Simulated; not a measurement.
Input of a run:

input.yaml

```yaml
crystal:
  lattice:
    - [3.639, 0.0, 0.0]
    - [-1.8195, 3.1514664444, 0.0]
    - [0.0, 0.0, 5.868]
  atoms:
    - { symbol: Sn, position_ang: [0.0, 0.0, 0.0] }
    - { symbol: S, position_ang: [1.8195, 1.050488815, 4.401] }
    - { symbol: S, position_ang: [0.0, 2.10097763, 1.467] }
hamiltonian:
  xc: rpbe
  pseudopotentials: { kind: paw, core: small }
kpoints:
  mp_grid: { grid: [8, 8, 5] }
scf:
  occupations: { method: fermi_dirac, width: 0.01 }
  n_extra_bands: 18
output:
  eigenvalues: true
  wannier:
    kmesh: [4, 4, 4]
    projections: [{ site: 1, l: p }, { site: 2, l: p }]
    minimise: true
    write_xyz: true
    disentanglement: { window: [-2.8, 18.7], frozen_window: [-1.3, 7.0] }
  write_density: true
  write_potential: true
  elf: true
  volumetric_format: npy
```

wannier.win

```
! dft wannier90 interface
! projections by site (counted from 0) and shell: 1 3P, 2 3P
! states of the run's bands (counted from 1): 1-24
num_bands = 24
num_wann  = 6
num_iter  = 2000
dis_win_min = -2.8
dis_win_max = 18.7
dis_froz_min = -1.3
dis_froz_max = 7.0
dis_num_iter = 10000
guiding_centres = true
write_xyz = true

begin unit_cell_cart
Ang
        3.639000000016413                      0.0                      0.0
      -1.8195000000082064        3.151466444385786                      0.0
                      0.0                      0.0                    5.868
end unit_cell_cart

begin atoms_frac
Sn     5.139921383973564e-19                      0.0                      0.0
S         0.6666666666666666       0.3333333333333333       0.7499999999999999
S         0.3333333333333333       0.6666666666666667                     0.25
end atoms_frac

mp_grid = 4 4 4

begin kpoints
                      0.0                      0.0                      0.0
                      0.0                      0.0                     0.25
                      0.0                      0.0                      0.5
                      0.0                      0.0                     0.75
                      0.0                     0.25                      0.0
                      0.0                     0.25                     0.25
                      0.0                     0.25                      0.5
                      0.0                     0.25                     0.75
                      0.0                      0.5                      0.0
                      0.0                      0.5                     0.25
                      0.0                      0.5                      0.5
                      0.0                      0.5                     0.75
                      0.0                     0.75                      0.0
                      0.0                     0.75                     0.25
                      0.0                     0.75                      0.5
                      0.0                     0.75                     0.75
                     0.25                      0.0                      0.0
                     0.25                      0.0                     0.25
                     0.25                      0.0                      0.5
                     0.25                      0.0                     0.75
                     0.25                     0.25                      0.0
                     0.25                     0.25                     0.25
                     0.25                     0.25                      0.5
                     0.25                     0.25                     0.75
                     0.25                      0.5                      0.0
                     0.25                      0.5                     0.25
                     0.25                      0.5                      0.5
                     0.25                      0.5                     0.75
                     0.25                     0.75                      0.0
                     0.25                     0.75                     0.25
                     0.25                     0.75                      0.5
                     0.25                     0.75                     0.75
                      0.5                      0.0                      0.0
                      0.5                      0.0                     0.25
                      0.5                      0.0                      0.5
                      0.5                      0.0                     0.75
                      0.5                     0.25                      0.0
                      0.5                     0.25                     0.25
                      0.5                     0.25                      0.5
                      0.5                     0.25                     0.75
                      0.5                      0.5                      0.0
                      0.5                      0.5                     0.25
                      0.5                      0.5                      0.5
                      0.5                      0.5                     0.75
                      0.5                     0.75                      0.0
                      0.5                     0.75                     0.25
                      0.5                     0.75                      0.5
                      0.5                     0.75                     0.75
                     0.75                      0.0                      0.0
                     0.75                      0.0                     0.25
                     0.75                      0.0                      0.5
                     0.75                      0.0                     0.75
                     0.75                     0.25                      0.0
                     0.75                     0.25                     0.25
                     0.75                     0.25                      0.5
                     0.75                     0.25                     0.75
                     0.75                      0.5                      0.0
                     0.75                      0.5                     0.25
                     0.75                      0.5                      0.5
                     0.75                      0.5                     0.75
                     0.75                     0.75                      0.0
                     0.75                     0.75                     0.25
                     0.75                     0.75                      0.5
                     0.75                     0.75                     0.75
end kpoints

fermi_energy = 7.509759987930834

begin projections
f=0.6666666666666666,0.3333333333333333,0.7499999999999999: p
f=0.3333333333333333,0.6666666666666667,0.25: p
end projections
```

Contents of wannier_centres.xyz:

```xyz
9
Wannier centres, written by dft wannier90 interface
X          1.61244094       0.93094320       4.65200928
X          2.02655905       0.93094321       4.65200926
X          1.81950000       1.28958004       4.65200930
X         -0.20705907       2.22052323       1.21599072
X          0.20705907       2.22052324       1.21599070
X         -0.00000000       1.86188643       1.21599074
Sn         0.00000000       0.00000000       0.00000000
S          1.81950000       1.05048881       4.40100000
S         -0.00000000       2.10097763       1.46700000
```

Potentials or basis: built-in PAW.

Run with:

```console
$ dft run input.yaml --threads 2 --pin off --max-ram 5120MiB --backend cpu --events-out ev --progress --plain --runs-dir out
```

(1) What does it give for the total Wannier spread?

(2) What does it give for the band gap on the k mesh?

Results:

(1) 13.09 Å² over 6 functions.

(2) 1.55 eV, indirect (least direct gap 2.03 eV).

Caveat: odd divisions of the mesh miss points on the zone boundary, where band edges often lie, so the gap on the mesh can be too wide; spin-orbit coupling is left out, which moves the levels of the heavy elements.

Timing: a run of the calculation behind this (3 atoms in its input) took 2.3 s of wall time on 2 threads of Intel Xeon Platinum 8559C (Emerald Rapids), with a peak memory of 0.5 GiB. The host was shared with other jobs. The program was a development build.
